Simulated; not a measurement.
The cell comes from COD entry 1511012, which wasn't checked; take it as a given geometry.

A run of the program printed the following.

```
Gd: projections on atomic orbitals take those of the free atom 1s2 2s2 2p6 3s2 3p6 3d10 4s2 4p6 4d10 4f7 5s2 5p6 5d1 6s2, of charge +0.00 (hamiltonian.pseudopotentials.projection_atoms)
Co: projections on atomic orbitals take those of the free atom 1s2 2s2 2p6 3s2 3p6 3d7 4s2, of charge +0.00 (hamiltonian.pseudopotentials.projection_atoms)
B: projections on atomic orbitals take those of the free atom 1s2 2s2 2p1, of charge +0.00 (hamiltonian.pseudopotentials.projection_atoms)
LAPW: plane waves up to 9.427 Å⁻¹, error target 5.0e-4 eV per atom; small_component_spin mean_spin; B in spheres of 0.866 Å, 5 of its electrons in bands, Dirac shells []; Co in spheres of 1.234 Å, 17 of its electrons in bands, Dirac shells []; Gd in spheres of 1.349 Å, 36 of its electrons in bands, Dirac shells []
Engine: dft
Pseudopotentials: kind: all_electron
Pseudopotential: Gd, LAPW, valence charge 36, Koelling and Harmon's equation, gaussian nucleus
Pseudopotential: Co, LAPW, valence charge 17, Koelling and Harmon's equation, gaussian nucleus
Pseudopotential: B, LAPW, valence charge 5, Koelling and Harmon's equation, gaussian nucleus
Functional definition: PBE
  parameter kappa = 0.804
  parameter beta = 0.06672455060314922
  exchange = pbe_x(kappa = kappa, mu = beta*pi^2/3)
  correlation = pbe_c(beta = beta)
Crystal: 6 atoms, lattice volume = 66.915 Å³
Basis set: ecut = 338.59406052196016 eV, 951 PW (Γ), exchange–correlation at level 2
Bands: 66, of which v1, the nominal top of the filled ones, is band 49 counted from 1 (48 counted from 0)
Symmetry: 24 space group operations
Space group: P6/mmm (ITA 191), of the structure as read, at distance tolerance 4.1e-5 Å
Magnetic group: BNS 191.233 (UNI 1463), of the structure as read, at distance tolerance 4.1e-5 Å
k-points: 48 of 490
Non-local potential: Gd, projectors of the file, none
Non-local potential: Co, projectors of the file, none
Non-local potential: B, projectors of the file, none
Initial density: superposition of atomic densities (chi_scale 0.1, normalization cell, long waves kept (reshape's long-wave potential 0.00 eV rms))
Starting moments: Σ|m| = 13 μB on 4 of 6 sites
Initial wavefunctions: plane waves of lowest kinetic energy (no species holds an atomic orbital)
Functional: x = pbe(κ = 0.804, μ = 0.2195149727645171), c = pbe(β = 0.06672455060314922)
iter 1 solved again at ethr=3.17e-3 eV; its pass at ethr=1.00e-1 eV (dr2=3.08e0 eV) is discarded
SCF iter   1: F=—  HF=-421802.506198 eV  |F-HF|=—  |Δ(HF+E_count)|=         —  Δρ=6.42e-2 (↑5.22e-2 ↓6.42e-2)  dr2=3.08e0  dr2_m=1.90e0  M=8.087 μB ∫|m|=8.334 μB  β_m=0.30  ethr=3.17e-3  ⟨swp⟩=2.0  Hψ=42899  notcnv=0
Mixer restart at iter 1: flushing history
preconditioner: auto → Kerker (q_TF=auto, 2.902 Å⁻¹)  [metal: Δε(μ)=0.014 eV  Ē_g=10.000 eV  σ=0.050 eV  W_gap=0.07  n_scr=32 (ndim 8)  ℏωp=31.8 eV  f_vac=0.000  D(μ)=4.29/eV (n_scr^D=44)]
spin=Collinear: Kerker preconditioning applied to the charge; magnetization (m = ρ↑ − ρ↓) channel mixes plain (no charge-response kernel on spin).
SCF iter   2: F=—  HF=-421802.018194 eV  |F-HF|=—  |Δ(HF+E_count)|=   4.88e-1  Δρ=5.01e-2 (↑3.96e-2 ↓5.01e-2)  dr2=2.00e0  dr2_m=1.13e0  M=7.810 μB ∫|m|=8.027 μB  β_m=0.63  ethr=3.17e-3  ⟨swp⟩=2.0  Hψ=19106  notcnv=0
iter 3 solved again at ethr=7.86e-5 eV; its pass at ethr=2.06e-3 eV (dr2=7.62e-2 eV) is discarded
SCF iter   3: F=—  HF=-421801.227229 eV  |F-HF|=—  |Δ(HF+E_count)|=   7.91e-1  Δρ=3.87e-3 (↑3.87e-3 ↓3.13e-3)  dr2=7.62e-2  dr2_m=1.05e-3  M=7.021 μB ∫|m|=7.211 μB  β_m=0.65  ethr=7.86e-5  ⟨swp⟩=2.0  Hψ=31096  notcnv=0
SCF iter   4: F=—  HF=-421801.244034 eV  |F-HF|=—  |Δ(HF+E_count)|=         —  Δρ=3.30e-3 (↑2.82e-3 ↓3.30e-3)  dr2=5.46e-2  dr2_m=3.82e-4  M=7.000 μB ∫|m|=7.182 μB  β_m=0.56  ethr=7.85e-5  ⟨swp⟩=2.3  Hψ=19131  notcnv=0
the basis was enlarged: its passes take 3.3 MiB over the memory plan, 2 of 2 planned eigensolver slots
SCF iter   5: F=—  HF=-421801.213190 eV  |F-HF|=—  |Δ(HF+E_count)|=   3.08e-2  Δρ=1.65e-3 (↑1.65e-3 ↓1.26e-3)  dr2=8.41e-3  dr2_m=2.47e-4  M=6.982 μB ∫|m|=7.185 μB  β_m=0.55  ethr=5.62e-5  ⟨swp⟩=2.0  Hψ=17798  notcnv=0
SCF iter   6: F=—  HF=-421801.223452 eV  |F-HF|=—  |Δ(HF+E_count)|=   1.03e-2  Δρ=1.28e-3 (↑9.13e-4 ↓1.28e-3)  dr2=9.57e-3  dr2_m=1.01e-4  M=6.965 μB ∫|m|=7.201 μB  β_m=0.46  ethr=8.67e-6  ⟨swp⟩=2.1  Hψ=17608  notcnv=0
SCF iter   7: F=—  HF=-421801.220773 eV  |F-HF|=—  |Δ(HF+E_count)|=   2.68e-3  Δρ=4.25e-4 (↑4.25e-4 ↓3.14e-4)  dr2=7.51e-4  dr2_m=1.06e-5  M=6.953 μB ∫|m|=7.212 μB  β_m=0.73  ethr=8.67e-6  ⟨swp⟩=2.0  Hψ=17566  notcnv=0
SCF iter   8: F=—  HF=-421801.221229 eV  |F-HF|=—  |Δ(HF+E_count)|=   4.56e-4  Δρ=1.57e-4 (↑1.27e-4 ↓1.57e-4)  dr2=7.23e-5  dr2_m=5.75e-6  M=6.951 μB ∫|m|=7.211 μB  β_m=0.79  ethr=7.74e-7  ⟨swp⟩=2.0  Hψ=17593  notcnv=0
SCF iter   9: F=—  HF=-421801.221204 eV  |F-HF|=—  |Δ(HF+E_count)|=   2.42e-5  Δρ=3.80e-5 (↑3.80e-5 ↓2.79e-5)  dr2=2.67e-6  dr2_m=2.02e-7  M=6.950 μB ∫|m|=7.210 μB  β_m=0.84  ethr=7.45e-8  ⟨swp⟩=2.0  Hψ=17593  notcnv=0
SCF iter  10: F=—  HF=-421801.221206 eV  |F-HF|=—  |Δ(HF+E_count)|=   1.94e-6  Δρ=1.26e-5 (↑1.26e-5 ↓1.13e-5)  dr2=3.13e-7  dr2_m=3.56e-8  M=6.950 μB ∫|m|=7.209 μB  β_m=0.92  ethr=2.75e-9  ⟨swp⟩=2.3  Hψ=17621  notcnv=0
SCF iter  11: F=—  HF=-421801.221206 eV  |F-HF|=—  |Δ(HF+E_count)|=   1.70e-7  Δρ=4.51e-6 (↑4.51e-6 ↓3.43e-6)  dr2=9.72e-8  dr2_m=1.85e-9  M=6.950 μB ∫|m|=7.208 μB  β_m=0.96  ethr=3.22e-10  ⟨swp⟩=2.5  Hψ=17663  notcnv=0
SCF iter  12: F=-421801.221206 eV  HF=-421801.221206 eV  |F-HF|=5.76e-9  |Δ(HF+E_count)|=  5.82e-11  Δρ=7.27e-7 (↑7.27e-7 ↓5.88e-7)  dr2=3.42e-9  dr2_m=4.00e-11  M=6.950 μB ∫|m|=7.208 μB  ethr=1.00e-10  ⟨swp⟩=2.1  Hψ=17603  notcnv=0
SCF 1 converged in 12 iterations: F = -421801.221206 eV  dr2 = 3.42e-9
NSCF: frozen V_eff on 65 k-points
SCF converged after 12 iterations
Magnetization: 6.9499 μB (51.9750 up, 45.0250 down)
Absolute magnetization: 7.2083 μB (∫|ρ↑−ρ↓|)
Spin contamination: 0.1271 ħ² per cell (⟨S²⟩ above its minimum at these occupations)
Per-site moments (μB) at R_I (Å): [(6.945504539755934, 1.349426538073837), (-0.03102074391087939, 1.2340075151134107), (-0.03102074391087939, 1.2340075151134107), (-0.03102074391087939, 1.2340075151134107), (-0.007975426436401367, 0.8663208598416943), (-0.007975426436401367, 0.8663208598416943)]
Free energy (F): -421801.221206 eV
Harris-Foulkes:  -421801.221206 eV  (|F-HF|=5.76e-9)
Internal energy: -421801.200213 eV  (E = F + TS)
E sigma→0 (E₀):  -421801.210710 eV
Entropy (-TS):   -0.020994 eV (-3.499 meV/atom)
Fermi energy:    18.445876 eV
--- Per-component energies (eV) ---
  E_band       = -4573.160820
  E_kinetic    = 450162.025815
  E_xc         = -11902.459996
  E_electrostatic = -860060.766031  (all electrons and nuclei)
  E_smearing   = -0.020994  (= −TS)
  E_closure    = 0.000000  (closes the sum)
  E_atoms      = -421746.020725  (free atoms, spherical and without spin; not in F)
  Σ components = -421801.221206   (vs F -421801.221206, Δ=0.00e0)
  Basis errors (estimates in eV, not in F): energy 1.9e-4 per atom: plane waves 1.7e-4 (8.9e-5 summed), levels above the bands 3.1e-94, relativity 3.6e-8, radial functions 2.5e-5, core shells 1.1e-9; eigenvalues (radial functions only) 2.8e-6; not estimated: angular momenta, meshes, grids; target (lapw.basis_error) 5.0e-4; muffin-tin radii B 0.866 Å, Co 1.234 Å, Gd 1.349 Å
--- Forces (eV/Å), atoms counted from 1 ---
  atom   1  Gd     0.00000000     0.00000000     0.00000000
  atom   2  Co     0.00000000     0.00000000     0.00000000
  atom   3  Co     0.00000000     0.00000000     0.00000000
  atom   4  Co    -0.00000000     0.00000000     0.00000000
  atom   5  B     -0.00000000     0.00000000     0.00000000
  atom   6  B     -0.00000000    -0.00000000     0.00000000
  max |Σ_I F_I| component: 6.94e-18 eV/Å
--- Stress (GPa, compression-positive) ---
       -3.159510      -0.000000       0.000000
       -0.000000      -3.159510       0.000000
        0.000000       0.000000      -3.030997
  P = ⅓ Tr σ = -3.1167 GPa (-31.167 kbar)
--- Band table (eV; the first three rows and the last of 96) ---
  k-point 0 ↑: bands = ["-345.3549", "-252.4503", "-252.3659", "-252.3659", "-154.9128", "-154.9128", "-123.9795", "-123.9285", "-123.9285", "-123.8800", "-123.8800", "-76.2458", "-76.2228", "-76.2228", "-39.8289", "-39.6592", "-39.6592", "-39.5882", "-39.5648", "-39.5648", "-39.3084", "-39.3084", "-39.2435", "-25.6921", "-3.1872", "-3.1872", "-2.4890", "7.7954", "12.4079", "12.8790", "12.8790", "14.4730", "14.7431", "14.7431", "14.7525", "14.9509", "14.9587", "14.9587", "14.9716", "15.0859", "15.0923", "16.0981", "16.0981", "16.8269", "16.8269", "17.7277", "17.7277", "17.8882", "17.8882", "18.1421", "18.1505", "18.1505", "18.9634", "19.4314", "19.9794", "19.9878", "19.9878", "24.8217", "24.8217", "25.7564", "25.7564", "26.0365", "26.0365", "26.2110", "26.4843", "30.3136"]
  k-point 1 ↑: bands = ["-345.3549", "-252.4503", "-252.3659", "-252.3659", "-154.9128", "-154.9128", "-123.9795", "-123.9285", "-123.9285", "-123.8800", "-123.8800", "-76.2457", "-76.2227", "-76.2227", "-39.8287", "-39.6590", "-39.6590", "-39.5904", "-39.5668", "-39.5668", "-39.3083", "-39.3083", "-39.2434", "-25.6756", "-3.1662", "-3.1662", "-2.6757", "7.9558", "12.2999", "13.0383", "13.0383", "14.6196", "14.7532", "14.7532", "14.8378", "14.9460", "14.9460", "14.9475", "14.9687", "15.0660", "15.0980", "16.1403", "16.1403", "16.5360", "16.5360", "17.7537", "17.7537", "17.7635", "17.7635", "18.1095", "18.4554", "18.4554", "18.9645", "19.3727", "19.9152", "19.9152", "20.1476", "23.8020", "23.8020", "25.7285", "25.7285", "25.7613", "26.2147", "27.3286", "27.3286", "30.6173"]
  k-point 2 ↑: bands = ["-345.3549", "-252.4503", "-252.3659", "-252.3659", "-154.9128", "-154.9128", "-123.9795", "-123.9285", "-123.9285", "-123.8800", "-123.8800", "-76.2454", "-76.2224", "-76.2224", "-39.8281", "-39.6585", "-39.6585", "-39.5962", "-39.5722", "-39.5722", "-39.3078", "-39.3078", "-39.2430", "-25.6320", "-3.1384", "-3.1105", "-3.1105", "8.4223", "12.0654", "13.4975", "13.4975", "14.4767", "14.7828", "14.7828", "14.8447", "14.9074", "14.9215", "14.9215", "14.9608", "15.1873", "15.5030", "16.0274", "16.0274", "16.2436", "16.2436", "17.6327", "17.6327", "17.8231", "17.8231", "18.0261", "18.6129", "18.6129", "18.8280", "18.9674", "19.6751", "19.6751", "21.2949", "23.0646", "23.0646", "24.5207", "25.6510", "25.6510", "26.1974", "28.4891", "28.4891", "28.9885"]
  k-point 47 ↓: bands = ["-339.3811", "-246.5141", "-246.4349", "-246.4349", "-154.9194", "-154.9194", "-118.0951", "-118.0580", "-118.0580", "-118.0030", "-118.0030", "-76.2708", "-76.2666", "-76.2572", "-39.7971", "-39.7649", "-39.6914", "-39.6207", "-39.6161", "-39.6060", "-39.3578", "-39.3273", "-39.3143", "-22.4391", "-2.1271", "-0.7711", "-0.7642", "11.5210", "11.5855", "12.7433", "13.4578", "14.3092", "15.5998", "15.6508", "15.6597", "15.8478", "16.1335", "16.4146", "17.2043", "17.5428", "17.6273", "17.7018", "17.7165", "18.0063", "18.0837", "18.1390", "18.4011", "19.5845", "19.9613", "20.0069", "20.1356", "20.2501", "20.2503", "20.3635", "20.7268", "21.5157", "22.6068", "22.7752", "22.8243", "24.1506", "25.5471", "25.7451", "26.4520", "28.5770", "29.6589", "30.5618"]
--- Löwdin populations: 6 sites ---
  site symbol       q [e]    m [muB]
     0     Gd     63.9629     7.0858
     1     Co     26.3331    -0.0343
     2     Co     26.3331    -0.0343
     3     Co     26.3331    -0.0343
     4      B      5.8469    -0.0159
     5      B      5.8469    -0.0159
  spilling = 0.002219 (of n_electrons = 155.000000)
```

The cell and starting positions:

```
CELL_PARAMETERS angstrom
5.05900 0.00000 0.00000
-2.52950 4.38122 0.00000
0.00000 0.00000 3.01900
ATOMIC_POSITIONS crystal
Gd 0.00000 0.00000 0.00000
Co 0.50000 0.00000 0.50000
Co 0.50000 0.50000 0.50000
Co 0.00000 0.50000 0.50000
B 0.33333 0.66667 0.00000
B 0.66667 0.33333 0.00000
```

Parts of the input that the log doesn't repeat:

```yaml
  band_path:
    path:
      - [0.0, 0.0, 0.0]
      - [0.5, 0.0, 0.0]
      - [0.3333333333, 0.3333333333, 0.0]
      - [0.0, 0.0, 0.0]
      - [0.0, 0.0, 0.5]
      - [0.5, 0.0, 0.5]
      - [0.3333333333, 0.3333333333, 0.5]
      - [0.0, 0.0, 0.5]
      - [0.5, 0.0, 0.5]
    npoints: 8
output:
  forces: true
  stress: true
  eigenvalues: true
  populations: true
  dos: { projected: true, de: 0.2, e_range: [-14, 8] }
```

Problem. Write the input that produced this log.

Solution. 
```yaml
crystal:
  lattice:
    - [5.0589989098, 0.0, 0.0]
    - [-2.5294994549, 4.3812215736, 0.0]
    - [0.0, 0.0, 3.019]
  atoms:
    - { symbol: Gd, position: [0.0, 0.0, 0.0], spin: 7.0 }
    - { symbol: Co, position: [0.5, 0.0, 0.5], spin: 2.0 }
    - { symbol: Co, position: [0.5, 0.5, 0.5], spin: 2.0 }
    - { symbol: Co, position: [0.0, 0.5, 0.5], spin: 2.0 }
    - { symbol: B, position: [0.3333333333, 0.6666666667, 0.0] }
    - { symbol: B, position: [0.6666666667, 0.3333333333, 0.0] }
magnetization:
  spin_polarized: true
kpoints:
  mp_grid: { grid: [7, 7, 10] }
  band_path:
    path:
      - [0.0, 0.0, 0.0]
      - [0.5, 0.0, 0.0]
      - [0.3333333333, 0.3333333333, 0.0]
      - [0.0, 0.0, 0.0]
      - [0.0, 0.0, 0.5]
      - [0.5, 0.0, 0.5]
      - [0.3333333333, 0.3333333333, 0.5]
      - [0.0, 0.0, 0.5]
      - [0.5, 0.0, 0.5]
    npoints: 8
scf:
  occupations: { method: fermi_dirac, width: 0.05 }
hamiltonian:
  xc: pbe
  pseudopotentials: { kind: all_electron, lapw: { basis_error: 0.0005 } }
output:
  forces: true
  stress: true
  eigenvalues: true
  populations: true
  dos: { projected: true, de: 0.2, e_range: [-14, 8] }
```
This is the input that was run; digits and keys that the log doesn't show could differ in an equivalent one.

Cost: the run behind this (6 atoms in its input) took 2.1 min of wall time on 2 threads (processor not recorded). The program was a development build.
